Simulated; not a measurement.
## YN: the effect of Hubbard term

The system is YN.

```
Y N
1.0
     0.00000    2.43850    2.43850
     2.43850    0.00000    2.43850
     2.43850    2.43850    0.00000
Y N
1 1
Cartesian
  0.0000 0.0000 0.0000
  2.4385 2.4385 2.4385
```

Alike in all runs:

```yaml
Program: an electronic-structure code
Task: density of states
Functional: PBEsol
Potentials_or_basis: all-electron LAPW, scalar-relativistic
Cutoff: 246 eV (chosen from the basis error)
Basis_error_allowed: 0.001 eV/atom
k_mesh: 9 × 9 × 9
Occupations: fermi-dirac, width 0.05 eV
Spin: no spin polarisation
```

```tsv
Hubbard term	gap on the mesh (eV)	pressure (GPa)
none	0.16	-2.1
Y d U = 2 eV	0.56	1.2
Y d U = 4 eV	1.03	4.7
Y d U = 6 eV	?	?
Y d U = 8 eV	2.14	12.8
```

Problem. What does the run with Hubbard term Y d U = 6 eV give?

Solution. gap on the mesh 1.55 eV; pressure 8.6 GPa.

Worked out: A parabola through the other rows of the gap on the mesh, of slope 0.278 eV per eV there, gives 1.55 eV, against the run's 1.55. A parabola through the other rows of the pressure, of slope 2.02 GPa per eV there, gives 8.6 GPa, against the run's 8.6.

Caveats: an odd mesh through Γ misses points on the zone boundary, where band edges often lie; U is the effective U less J, on atomic orbitals that reach past the spheres (some runs).

Timing: 5 timed runs behind this (inputs of 2 atoms) needed 4.3 to 6.1 s of wall time each (median 5.9 s), on one thread of Intel Xeon Platinum 8488C (Sapphire Rapids). Launch command: `dft run input.yaml --threads 1 --pin off --max-ram 3072MiB --backend cpu --events-out ev --progress --plain --runs-dir out`. The hosts were shared, and the program was a development build.
